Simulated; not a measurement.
## CdCO$_{3}$: the gap from level to level

A database entry relaxed whole under r2SCAN at zero pressure (R-3c, No. 167):

```
Cd C O
1.0
     2.47245    1.42747    5.43423
    -2.47245    1.42747    5.43423
     0.00000   -2.85494    5.43423
Cd C O
2 2 6
Direct
  0.00000 0.00000 0.00000
  0.50000 0.50000 0.50000
  0.25000 0.25000 0.25000
  0.75000 0.75000 0.75000
  0.51005 0.98995 0.25000
  0.25000 0.51005 0.98995
  0.98995 0.25000 0.51005
  0.48995 0.01005 0.75000
  0.75000 0.48995 0.01005
  0.01005 0.75000 0.48995
```

Its volume is 11.51 Å³ an atom, +1.0 % against the entry's 11.39, which is old or was flagged in a check.

Single points on this cell with plane-wave PAW DFT (r2SCAN 500 eV, hybrids 420 eV; fermi-dirac occupations of width 0.020 eV; no moments): r2SCAN on a 6×6×6 Γ-centred mesh; HSE06 on a 4×4×4 Γ-centred mesh; PBE0 on a 4×4×4 Γ-centred mesh.

Task: How do gap, pressure and charges move from level to level?

Result: The runs give:

| level | gap (eV), or kind | pressure (GPa) | Bader charge of Cd (e) | Bader charge of C (e) | Bader charge of O (e) |
| --- | --- | --- | --- | --- | --- |
| r2SCAN | 3.46 | 0.0 | +1.44 | +2.35 | -1.27 |
| HSE06 | 4.74 | -0.5 | +1.46 | +2.37 | -1.28 |
| PBE0 | 5.49 | -0.6 | +1.46 | +2.37 | -1.28 |

Under r2SCAN the gap is 3.46 eV, over mesh and band path. HSE06 moves it by +1.28 eV and PBE0 by +2.03 eV; PBE0 keeps its exact exchange at long range, which widens the gap over HSE06's by 0.75 eV on their common mesh.

Caveats: the relaxation kept the start's symmetry; HSE06 is read on its mesh and at the zone's corners, PBE0 on its mesh alone; hybrid pressures are good to a few tenths of a GPa; pressure is positive in compression.

Timing: 4 timed runs behind this (inputs of 10 atoms) needed 17 s to 1.7 min of wall time each, on 4 threads of Intel Xeon Platinum 8488C (Sapphire Rapids). Launch command: `dft run input.yaml --threads 4 --pin off --max-ram 10240MiB --backend cpu --events-out ev --progress --plain --runs-dir out`. The hosts were shared, so the times are rough. The program was a development build.
